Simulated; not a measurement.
What a change of settings does to a run on NbRu

The cell is the one relaxed in the Materials Project (mp-11516), not relaxed further here; entries there can be hypothetical. The listed cell was then made from it by scaling, straining or moving an atom.

First run: DFT, PBEsol, all-electron PAW with datasets made for the crystal, scalar-relativistic.

Command: `dft run input.yaml --threads 1 --pin off --max-ram 2048MiB --backend cpu --events-out ev --progress --plain --runs-dir out` The run took 11 s on 1 thread of Arm Neoverse V1, on a shared host.

```yaml
crystal:
  lattice:
    - [3.2387347942, 0.0, 0.0]
    - [0.0, 3.2387347942, 0.0]
    - [0.0, 0.0, 3.2387347942]
  atoms:
    - { symbol: Nb, position: [0.0, 0.0, 0.0] }
    - { symbol: Ru, position: [0.5, 0.5, 0.5] }
kpoints:
  mp_grid: { grid: [10, 10, 10] }
scf:
  occupations: { method: fermi_dirac, width: 0.03 }
hamiltonian:
  xc: pbesol
  pseudopotentials: { kind: all_electron, datasets: crystal }
output:
  forces: true
  stress: true
  eigenvalues: true
  efg: { contact_densities: true }
```

Result: converged; pressure -19.41 GPa; 10 SCF iterations.

Spin polarisation is left out, and whether a magnetic state lies lower isn't shown here.

The input is then changed:

```diff
@@ -11,4 +11,5 @@
 scf:
   occupations: { method: fermi_dirac, width: 0.03 }
+  algorithm: direct_min
 hamiltonian:
   xc: pbesol
```

Task: Predict the outcome of the changed run.

Result: It was refused before any iteration. The program says:
```
Error: hamiltonian.pseudopotentials.datasets: crystal, beside a feature not held to (scf.algorithm: direct_min / scf.convergence.dm_fallback; scf.algorithm: direct_min) — the datasets of this kind: all_electron run are made for its crystal, and no such run has been held to what stands beside, or a reason given rules it out; change each as told or leave it out, or set another kind (and leave the keys of all_electron out)
```
